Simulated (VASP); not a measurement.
Ni: relaxation of cell and atoms with PBE

Ni:

```xyz
1
Lattice="0.0000 1.7619 1.7619 1.7619 0.0000 1.7619 1.7619 1.7619 0.0000" Properties=species:S:1:pos:R:3 pbc="T T T"
Ni    0.0000    0.0000    0.0000
```

```yaml
Program: VASP 6.6.1
Task: relaxation of cell and atoms
Functional: PBE
Potentials_or_basis: VASP PAW PBE potentials, release 64 (Ni)
Cutoff: 520 eV
k_mesh: 20 × 20 × 20
Occupations: gaussian, width 0.1 eV
Spin: no spin polarisation
Further_INCAR_settings: ALGO = Normal; EDIFF = 1e-07; IBRION = 2; EDIFFG = -0.002; NSW = 80; ISIF = 3
```

```json
{"Relaxed volume": "10.82 Å³/atom", "Relaxed cell": "a = 2.483 Å, b = 2.483 Å, c = 2.483 Å, α = 60.00°, β = 60.00°, γ = 60.00°", "Space group after relaxing (to 0.05 Å)": "Fm-3m (No. 225)", "Energy gained by relaxing": "0.8 meV/atom", "Ionic steps": "3", "Pressure after relaxing": "0.0 GPa", "Band gap on the k mesh": "none (metal or under the smearing width)"}
```

The path:
| step | energy change (eV) | largest force (eV/Å) | pressure (GPa) | volume (Å³) |
| --- | --- | --- | --- | --- |
| 1 | 0.0000 | 0.0000 | -2.06 | 10.94 |
| 2 | -0.0001 | 0.0000 | 1.98 | 10.72 |
| 3 | -0.0008 | 0.0000 | 0.02 | 10.82 |

Final structure:
```yaml
crystal:
  lattice:
    - [0.00000, 1.75559, 1.75559]
    - [1.75559, 0.00000, 1.75559]
    - [1.75559, 1.75559, 0.00000]
  atoms:
    - { symbol: Ni, position: [0.00000, 0.00000, 0.00000] }
```

Levels at points of the mesh, in eV from the Fermi level:
```csv
k point,band 3,band 4,band 5,band 6,band 7,band 8
"(0.00, 0.00, 0.00)",-1.85,-1.85,-0.75,-0.75,23.88,27.86
"(0.50, 0.00, 0.00)",-1.90,-0.14,-0.01,-0.01,6.12,22.38
"(0.50, 0.50, 0.00)",-0.02,0.18,0.18,2.63,9.59,15.08
```

It took 120 s on 1 thread of AMD EPYC 7R43 64-Core Processor (Zen 3), with other jobs on the host, peak memory 0.11 GiB.

Caveat: the run has no spin polarisation. Spin polarisation is off, so any magnetic state and its effect on volume and gap are missing.
